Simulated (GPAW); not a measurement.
# SbAs (R3m) in GPAW: convergence with bands over the usual count

Aim: find how far bands over the usual count must go before the results for SbAs settle, at PBE. This setting moves, with any that are tied to it; all else stays.

Program: GPAW 26.7.0. These are calculated values, not measurements. Logs are shortened: lines on timing, memory, paths and dates and some standing lists are left out, and cuts for length are marked. The log counts tension as positive stress, the text compression.

## Step 1: The crystal as given

The structure is trigonal, space group R3m (No. 160). The conventional cell has a = 4.065 Å, b = 4.065 Å, c = 11.150 Å, α = 90.00°, β = 90.00°, γ = 120.00°. Around Sb (site symmetry 3m) lie 3 As at 2.73 Å. Around As (site symmetry 3m) lie 3 Sb at 2.73 Å.

The cell is a database's computed one.

## Step 2: With bands over the usual count 0.72

run.py

```python
from ase.dft.bandgap import bandgap
from ase.io import read, write
from ase.units import GPa
from gpaw import GPAW, PW

atoms = read('POSCAR')

calc = GPAW(mode=PW(600),
            xc='PBE',
            kpts={'size': (6, 6, 6), 'gamma': True},
            occupations={'name': 'fermi-dirac', 'width': 0.05},
            nbands=14,
            convergence={'density': 1e-05, 'energy': 1e-05},
            maxiter=100,
            txt='gpaw.txt')
atoms.calc = calc
energy = atoms.get_potential_energy()
forces = atoms.get_forces()
stress = atoms.get_stress()
calc.write('gs.gpw')
write('result.traj', atoms)
print(f'Energy: {energy:.6f} eV')
print('Forces (eV/A):')
print(forces.round(4))
print('Stress (GPa):', (stress / GPa).round(3))
print('Fermi level:', round(calc.get_fermi_level(), 4), 'eV')
print(f'Gap: {bandgap(calc)[0]:.4f} eV, direct: {bandgap(calc, direct=True)[0]:.4f} eV')
```

POSCAR

```
SbAs
1.0
    2.0327141219      1.1735880455      3.7165943000
   -2.0327141219      1.1735880455      3.7165943000
    0.0000000000     -2.3471760909      3.7165943000
Sb As
1 1
Direct
    0.7709015900      0.7709015900      0.7709015900
    0.2291004100      0.2291004100      0.2291004100
```

Potentials or basis: GPAW PAW data sets (gpaw-data 1.2.1), pw.

The run is started by

```bash
$ OMP_NUM_THREADS=1 python run.py
```

Wall time 15 s (1 thread of Arm Neoverse V1, shared host); peak memory 0.16 GiB.

Results:

| Property | Result |
| --- | --- |
| Free energy | -9.1314 eV |
| Pressure | 0.8 GPa |
| Largest force | 0.109 eV/Å |
| Band gap on the k mesh | none (metal or under the smearing width) |

## Step 3: With bands over the usual count 0.8

Changes to run.py since step 2:

```diff
@@ -11,3 +11,3 @@
             occupations={'name': 'fermi-dirac', 'width': 0.05},
-            nbands=14,
+            nbands=15,
             convergence={'density': 1e-05, 'energy': 1e-05},
```

POSCAR is that of step 2.

Potentials or basis: GPAW PAW data sets (gpaw-data 1.2.1), pw.

The run is started by

```bash
$ OMP_NUM_THREADS=1 python run.py
```

Run time: 15 s. Hardware: 1 thread of Arm Neoverse V1, shared host; peak memory 0.16 GiB.

It converged, with:

* Free energy: -9.1314 eV
* Pressure: 0.8 GPa
* Largest force: 0.109 eV/Å
* Band gap on the k mesh: none (metal or under the smearing width)

## Step 4: With bands over the usual count 0.9

Changes to run.py since step 3:

```diff
@@ -11,3 +11,3 @@
             occupations={'name': 'fermi-dirac', 'width': 0.05},
-            nbands=15,
+            nbands=17,
             convergence={'density': 1e-05, 'energy': 1e-05},
```

POSCAR is that of step 3.

The run is started by

```bash
$ OMP_NUM_THREADS=1 python run.py
```

Run time: 18 s. Hardware: 1 thread of Arm Neoverse V1, shared host; peak memory 0.17 GiB.

Results (log left out):

- Free energy: -9.1314 eV
- Pressure: 0.8 GPa
- Largest force: 0.109 eV/Å
- Band gap on the k mesh: none (metal or under the smearing width)

## Step 5: With bands over the usual count 1

Changes to run.py since step 4:

```diff
@@ -11,3 +11,3 @@
             occupations={'name': 'fermi-dirac', 'width': 0.05},
-            nbands=17,
+            nbands=19,
             convergence={'density': 1e-05, 'energy': 1e-05},
```

POSCAR is that of step 4.

The run is started by

```bash
$ OMP_NUM_THREADS=1 python run.py
```

Wall time 19 s (1 thread of Arm Neoverse V1, shared host); peak memory 0.17 GiB.

Results (log left out):

* Free energy: -9.1314 eV
* Pressure: 0.8 GPa
* Largest force: 0.109 eV/Å
* Band gap on the k mesh: none (metal or under the smearing width)

## Step 6: With bands over the usual count 1.3

Changes to run.py since step 5:

```diff
@@ -11,3 +11,3 @@
             occupations={'name': 'fermi-dirac', 'width': 0.05},
-            nbands=19,
+            nbands=25,
             convergence={'density': 1e-05, 'energy': 1e-05},
```

POSCAR is that of step 5.

Potentials or basis: GPAW PAW data sets (gpaw-data 1.2.1), pw.

The run is started by

```bash
$ OMP_NUM_THREADS=1 python run.py
```

It took 23 s on 1 thread of Arm Neoverse V1, shared host; peak memory 0.17 GiB.

Results (log left out):

- Free energy: -9.1314 eV
- Pressure: 0.8 GPa
- Largest force: 0.109 eV/Å
- Band gap on the k mesh: none (metal or under the smearing width)

## Step 7: With bands over the usual count 1.7

Changes to run.py since step 6:

```diff
@@ -11,3 +11,3 @@
             occupations={'name': 'fermi-dirac', 'width': 0.05},
-            nbands=25,
+            nbands=32,
             convergence={'density': 1e-05, 'energy': 1e-05},
```

POSCAR is that of step 6.

The run is started by

```bash
$ OMP_NUM_THREADS=1 python run.py
```

Wall time 30 s (1 thread of Arm Neoverse V1, shared host); peak memory 0.18 GiB.

The run converged. Its results:

| Item | Value |
| --- | --- |
| Free energy | -9.1314 eV |
| Pressure | 0.8 GPa |
| Largest force | 0.109 eV/Å |
| Band gap on the k mesh | none (metal or under the smearing width) |

## Step 8: With bands over the usual count 2.5

Changes to run.py since step 7:

```diff
@@ -11,3 +11,3 @@
             occupations={'name': 'fermi-dirac', 'width': 0.05},
-            nbands=32,
+            nbands=47,
             convergence={'density': 1e-05, 'energy': 1e-05},
```

POSCAR is that of step 7.

Potentials or basis: GPAW PAW data sets (gpaw-data 1.2.1), pw.

The run is started by

```bash
$ OMP_NUM_THREADS=1 python run.py
```

gpaw.txt:

```text
__  _  _
 | _ |_)|_||  |
 |__||  | ||/\| - 26.7.0

Input parameters:
  mode=PW(ecut=600.0),
  convergence={'density': 1e-05, 'energy': 1e-05},
  kpts=MonkhorstPack(size=(6, 6, 6), gamma=True),
  maxiter=100,
  nbands=47,
  occupations=Occupations(name='fermi-dirac', width=0.05),
  xc=XC(name='PBE')

Diagonalizing LCAO Hamiltonian
Converting LCAO to pw mode

       Sb

       As

Atoms  # Å, Bohr magnetons
|   | symbol |         x |        y |        z |    initial magnetic moments |
|---|--------|-----------|----------|----------|-----------------------------|
| 0 |     Sb | -0.000000 | 0.000000 | 8.595385 | ( 0.0000,  0.0000,  0.0000) |
| 1 |     As |  0.000000 | 0.000000 | 2.554420 | ( 0.0000,  0.0000,  0.0000) |

Unit cell  # Å
| periodic |         x |         y |        z |  lengths |    angles |
|----------|-----------|-----------|----------|----------|-----------|
|      yes |  2.032714 |  1.173588 | 3.716594 | 4.395715 | 55.088154 |
|      yes | -2.032714 |  1.173588 | 3.716594 | 4.395715 | 55.088154 |
|      yes |  0.000000 | -2.347176 | 3.716594 | 4.395715 | 55.088154 |

Number of symmetries: 6
Symmetry operations  # r_c * U_cc + t_c -> r_c
|   | kind |            matrix            |
|---|------|------------------------------|
| 0 |  E   |  1, 0, 0,  0, 1, 0,  0, 0, 1 |
| 1 |  σ   |  1, 0, 0,  0, 0, 1,  0, 1, 0 |
| 2 |  σ   |  0, 1, 0,  1, 0, 0,  0, 0, 1 |
| 3 |  C3  |  0, 1, 0,  0, 0, 1,  1, 0, 0 |
| 4 |  C3  |  0, 0, 1,  1, 0, 0,  0, 1, 0 |
| 5 |  σ   |  0, 0, 1,  0, 1, 0,  1, 0, 0 |

BZ-sampling:
  Number of BZ points: 216
  Number of IBZ points: 32

  Monkhorst-Pack size: [6, 6, 6]
  Monkhorst-Pack shift: [0.08333333333333333, 0.08333333333333333, 0.08333333333333333]

K-points  # in reciprocal-cell coordinates
|     |                                coordinates |     weight |
|-----|--------------------------------------------|------------|
|   0 | (  0.00000000,   0.00000000,   0.00000000) | 0.00462963 |
|   1 | (  0.16666667,   0.00000000,  -0.16666667) | 0.02777778 |
|   2 | (  0.16666667,   0.00000000,   0.00000000) | 0.02777778 |
|   3 | (  0.16666667,   0.16666667,  -0.16666667) | 0.02777778 |
|   4 | (  0.16666667,   0.16666667,   0.00000000) | 0.02777778 |
|   5 | (  0.16666667,   0.16666667,   0.16666667) | 0.00925926 |
|   6 | (  0.33333333,  -0.16666667,  -0.16666667) | 0.02777778 |
|   7 | (  0.33333333,   0.00000000,  -0.33333333) | 0.02777778 |
|   8 | (  0.33333333,   0.00000000,  -0.16666667) | 0.05555556 |
|   9 | (  0.33333333,   0.00000000,   0.00000000) | 0.02777778 |
| ... |                                            |            |
|  31 | (  0.50000000,   0.50000000,   0.50000000) | 0.00462963 |

Plane wave coefficients: 1809
Cutoff: 600.0 eV

Spin-components: 1 (collinear spins)
Bands:           47
Projectors:      11
Spin-degeneracy: 2
Datatype:        complex128

Parallelization:
  kpt:    1
  domain: 1
  band:   1

Density:
  Valence electrons: 20.0
  Components: 1
  Grid points: [25 25 25]
  Charge: 0.0  # |e|

Potential:
  Grid points: [25 25 25]

species:
  Sb:
    name:    Antimony
    Z:       51.0
    valence: 15
    core:    36
    charge:  0.0  # [|e|]
    compensation charges:
      type: gauss
      rc: 0.36  # [Å]
      lmax: 2
    cutoffs:
      filter: 2.23  # [Å]
      core: 2.23  # [Å]
    projectors
    | kind |    occ | energy [eV] | rcut [Å] |
    |------|--------|-------------|----------|
    |   5s |  2.000 |     -12.815 |    1.154 |
    |   5p |  3.000 |      -4.830 |    1.233 |
    |   4d | 10.000 |     -33.514 |    1.196 |
    |    s |        |      14.396 |    1.154 |
    |    p |        |      22.381 |    1.233 |
    |    d |        |      -6.303 |    1.196 |

    Using partial waves for Sb as LCAO basis

  As:
    name:    Arsenic
    Z:       33.0
    valence: 5
    core:    28
    charge:  0.0  # [|e|]
    compensation charges:
      type: gauss
      rc: 0.33  # [Å]
      lmax: 2
    cutoffs:
      filter: 1.87  # [Å]
      core: 2.96  # [Å]
    projectors
    | kind |    occ | energy [eV] | rcut [Å] |
    |------|--------|-------------|----------|
    |   4s |  2.000 |     -14.487 |    1.058 |
    |   4p |  3.000 |      -5.196 |    1.058 |
    |    s |        |      12.725 |    1.058 |
    |    p |        |      22.016 |    1.058 |
    |    d |        |       0.000 |    1.058 |

    Using partial waves for As as LCAO basis

Reference energy: -237784.531848  # eV

eigensolver:
  PPCG
  Converge bands: occupied
  niter=2

density mixing:
  MSR1-Mixer
  Pratt-step length: 0.05
  Maximum mixing coefficient: 0.75
  Old densities: 10
  SVD Regularization: 0.005
  Good broyden scale: 1.0
  Trust region scale: 1.0
  Backstep threshold: 4.0
  History deletion threshold: 6.0
  Fourier metric: weight=20.0, sigma=0.015

occupation numbers:
  Fermi-Dirac:
    width: 0.0500  # eV

poisson solver:
  ecut: 4800.0  # eV

xc functional:
  name: PBE with 2 nearest neighbor stencil

convergence criteria:
- Maximum integral of absolute [dens]ity change: 1e-05 electrons / valence electron
- Maximum [total energy] change in last 3 cyles: 1e-05 eV / valence electron
- Maximum integral of absolute [eigenst]ate change: 4e-08 eV^2 / valence electron
maximum number of iterations: 100

SCF iterations
|iter     | |      energy | eigst |  dens |
|---------|-|-------------|-------|-------|
|iter:   1| |   -9.102142 | +0.40 |       |
|iter:   2| |   -9.164046 | -1.76 | -1.42 |
|iter:   3| |   -9.146862 | -2.93 | -1.45 |
|iter:   4| |   -9.131134 | -3.65 | -1.89 |
|iter:   5| |   -9.130188 | -4.43 | -2.42 |
|iter:   6| |   -9.130224 | -5.49 | -2.98 |
|iter:   7| |   -9.130228c| -6.70 | -3.69 |
|iter:   8| |   -9.130228c| -7.66c| -4.34 |
|iter:   9| |   -9.130228c| -8.30c| -4.94 |
|iter:  10| |   -9.130228c| -9.07c| -5.56c|

Converged in 10 steps
Energy contributions relative to reference atoms: (reference = -237784.531848)

Energy contributions:
  Kinetic:           8.586767
  Coulomb:          -9.365009
  Zero:              0.159475
  External:          0.000000
  Xc:               -8.510320
  Entropy:          -0.002285
  Spinorbit:         0.000000
  ----------------------------
  Free energy:      -9.131371
  Extrapolated:     -9.130228

dipole moment: (-0.000000, 0.000000, 3.320507)  # |e|*Ang

Fermi level: 6.537
Eigenvalues  # (at kpt = [0.000, 0.000, 0.000])
| band index |      eig [eV] | occ [0-2] |
|------------|---------------|-----------|
|          0 |       -22.837 |     2.000 |
|        ... |               |           |
|          2 |       -22.808 |     2.000 |
|          3 |       -22.808 |     2.000 |
|          4 |       -22.801 |     2.000 |
|          5 |        -6.976 |     2.000 |
|          6 |         1.087 |     2.000 |
|          7 |         4.343 |     2.000 |
[... 8 lines left out ...]
|         16 |        14.277 |     0.000 |
|         17 |        14.541 |     0.000 |
|        ... |               |           |
|         46 |        43.339 |     0.000 |

No gap
No difference between direct/indirect transitions

Forces  # eV/Ang
|       x |        y |        z |
|---------|----------|----------|
| 0.00000 | -0.00000 | -0.10942 |  # Sb   0
| 0.00000 |  0.00000 |  0.10941 |  # As   1

Stress tensor  # eV/Ang^3
|         x |         y |         z |
|-----------|-----------|-----------|
| -0.007115 | -0.000000 | -0.000000 |
|  0.000000 | -0.007115 |  0.000000 |
| -0.000000 |  0.000000 | -0.001595 |

# Writing to gs.gpw (mode='')
```

It took 48 s on 1 thread of Arm Neoverse V1, shared host; peak memory 0.19 GiB.

Results:

```yaml
Free_energy: -9.1314 eV
Pressure: 0.8 GPa
Largest_force: 0.109 eV/Å
Band_gap_on_the_k_mesh: none (metal or under the smearing width)
```

## Step 9: Summary

```
bands over the usual count  energy less the tightest run, at zero smearing (meV/atom)  SCF cycles  CPU time (s)  peak memory (GiB)
                      0.72                                                       0.00           9            15               0.16
                       0.8                                                       0.00           9            15               0.16
                       0.9                                                       0.00           9            18               0.17
                         1                                                       0.00           9            19               0.17
                       1.3                                                       0.00           9            23               0.17
                       1.7                                                       0.00           9            30               0.18
                       2.5                                                       0.00          10            48               0.19
```

Against the tightest run, the energy stays within 1 meV/atom from 0.72 on. The tightest run that finished is the yardstick and may itself not be fully converged.
